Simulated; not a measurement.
Co$_{3}$O$_{4}$: predicting SCF behaviour

System: Co$_{3}$O$_{4}$, the coordinates of a database entry, unrelaxed (space group Fd-3m); the cell holds 14 atoms. Forces or pressure are large there, so the entry is far from the computed equilibrium and may be faulty or of a sample under other conditions, or the chosen U doesn't suit it. Source: COD entry 9005890; it may be a high-temperature, high-pressure or metastable form.

```
Co O
1.0
     0.00000    4.06445    4.06445
     4.06445    0.00000    4.06445
     4.06445    4.06445    0.00000
Co O
6 8
Direct
  0.75000 0.75000 0.75000
  0.50000 0.50000 0.50000
  0.12500 0.12500 0.12500
  0.62500 0.12500 0.12500
  0.12500 0.12500 0.62500
  0.12500 0.62500 0.12500
  0.88800 0.88800 0.88800
  0.91400 0.36200 0.36200
  0.88800 0.88800 0.33600
  0.36200 0.91400 0.36200
  0.33600 0.88800 0.88800
  0.36200 0.36200 0.36200
  0.88800 0.33600 0.88800
  0.36200 0.36200 0.91400
```

Site labels below count the atoms in this order, from 1.

Level of theory: DFT, PBE+U, PAW, plane waves, scalar-relativistic.

```json
{
  "Hubbard term (Dudarev form)": "U − J = 3.32 eV on Co d, on Löwdin-orthonormalised all-electron atomic orbitals",
  "Plane-wave cutoff": "420 eV",
  "k-point mesh": "3×3×3 (Γ-centred)",
  "Occupations": "Fermi–Dirac smearing, 0.05 eV",
  "Valence electrons": "150",
  "Spin": "collinear, starting moments Co1 3.00, Co2 3.00, Co3 3.00, Co4 3.00, Co5 3.00, Co6 3.00 μB"
}
```

Moments by site are taken inside atomic spheres; the rest lies between them.

The starting density is a sum of atomic densities. β is the mixing step of the charge; the magnetisation has a step of its own, which the program sets unless it is named.

A static U favours moments and orbital order; the result depends on U and need not be the measured state. Only one magnetic start was run, with no search, so the state need not be the lowest.

Default run: converged in 19 iterations, ferromagnetic, site moments Co1 2.44, Co2 2.44, Co3 2.63, Co4 2.63, Co5 2.63, Co6 2.63, O7 0.25, O8 0.25, O9 0.25, O10 0.25, O11 0.25, O12 0.25, O13 0.25, O14 0.25 μB, total 18.99 μB per cell, no gap on the k-mesh. The search for lower states is off, and runs that name a mixer don't switch to direct minimisation.

Question: Change to linear mixing, β 0.05, no preconditioner (limit 80 iterations). Does it converge, and to what?

Answer: Not converged after 80 iterations. The residual is still falling at the end, but too slowly: by 4.8 decades in 80 iterations (from 1.4e+02 to 2.3e-03 eV); the run has run out of iterations.

Question: Outcome with linear mixing, β 0.5, no preconditioner (limit 80 iterations)?

Answer: Not converged after 80 iterations. The run falls into a cycle of 2 steps and the residual stays around 2e+04 eV: the energy estimate swings by 2500 eV, as each step overshoots and the next one undoes it.

Question: Change to 0 bands beyond the filled ones (limit 80 iterations). Does it converge, and to what?

Answer: Input refused. inconsistent input (scf.n_extra_bands): n_bands = 75 cannot host the net starting moment |Σ_I m_I| = 18.0000 μB: with N_el = 150 the majority spin channel must hold (N_el + |M|)/2 = 84.0000 electrons at no more than one per band — at least 84 bands (75 bands cap the reachable moment at 2·n_bands − N_el = 0.0000 μB) [...]

Command:
```sh
dft run input.yaml --threads 2 --pin off --max-ram 5120MiB --backend cpu --events-out ev --progress --plain --runs-dir out
```

Machine: 2 threads of Arm Neoverse N1, with other jobs on the host.

Question: Estimate the wall time and peak memory of the default run on this machine.

Answer: 17 s, 0.54 GiB (19 iterations, 4 k-points after symmetry).
